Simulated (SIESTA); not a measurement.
# MoSe2 under changes of volume

One of the cells (21.829 Å³/atom); the others are scaled copies at fixed shape and fractional positions:

```
Mo Se
1.0
     1.66007    0.95844    6.85979
    -1.66007    0.95844    6.85979
     0.00000   -1.91688    6.85979
Mo Se
1 2
Cartesian
  0.0000 0.0000 13.7215
  0.0000 0.0000 5.2079
  0.0000 0.0000 8.5167
```

Measurements of this composition are mostly on another form, of space group No. 194.

* Program: SIESTA 5.4.2
* Functional: PBEsol
* Potentials or basis: PseudoDojo 0.4 standard (PBEsol files)
* Basis: DZP (energy shift 0.003 Ry; two zetas on semicore shells)
* Grid cutoff: 800 Ry
* Energy shift: 0.003 Ry
* k mesh: 9 × 9 × 9
* Occupations: fermi-dirac, width 0.05 eV
* Spin: no spin polarisation

| volume (Å³/atom) | energy over the lowest point (meV/atom) | pressure (GPa) | gap on the mesh (eV) | largest force (eV/Å) |
| --- | --- | --- | --- | --- |
| 20.519 | 46.49 | 10.3 | 1.17 | 1.774 |
| 20.956 | 22.97 | 7.0 | 1.16 | 1.368 |
| 21.392 | 8.01 | 4.1 | 1.14 | 0.997 |
| 21.829 | ? | ? | ? | ? |
| 22.265 | 0.00 | -1.0 | 1.10 | 0.332 |
| 22.702 | 5.56 | -3.1 | 1.09 | 0.038 |
| 23.139 | 16.55 | -5.0 | 1.07 | 0.260 |

What does the run at 21.829 Å³/atom give?

Energy over the lowest point 0.59 meV/atom; pressure 1.4 GPa; gap on the mesh 1.12 eV; largest force 0.654 eV/Å.

Worked out: A Birch-Murnaghan fit of order 3 (a polynomial in V^(-2/3)) to the other rows has its minimum at 22.08 Å³/atom with B0 = V·E''(V) = 118 GPa and B' = 4.5 at fixed shape and positions, which overstates the stiffness. It gives 0.60 meV/atom at 21.829 Å³/atom, against the run's 0.59, and -dE/dV = 1.4 GPa, against 1.4. A straight line through the other rows of the gap, of slope -0.856 eV per unit of ln V, gives 1.12 eV, against the run's 1.12.

Energies are extrapolated to zero smearing.

Caveats: an odd mesh through Γ misses points on the zone boundary, where band edges often lie; the basis of atomic orbitals isn't converged, which shifts pressures, moduli and gaps; forces of over 1 eV/Å show positions far from the minimum, so gaps and moduli don't describe the material at rest (some runs). Spin-orbit coupling on Mo, Se is left out.

Time and hardware: 7 timed runs behind this (PBEsol single point; inputs of 3 atoms) needed 5.7 to 7.8 min of wall time each (median 6.4 min), on one thread of Arm Neoverse V1. Launch command of the longest: `siesta MoSe2.fdf > MoSe2.out 2>&1`. The hosts were shared with other jobs.
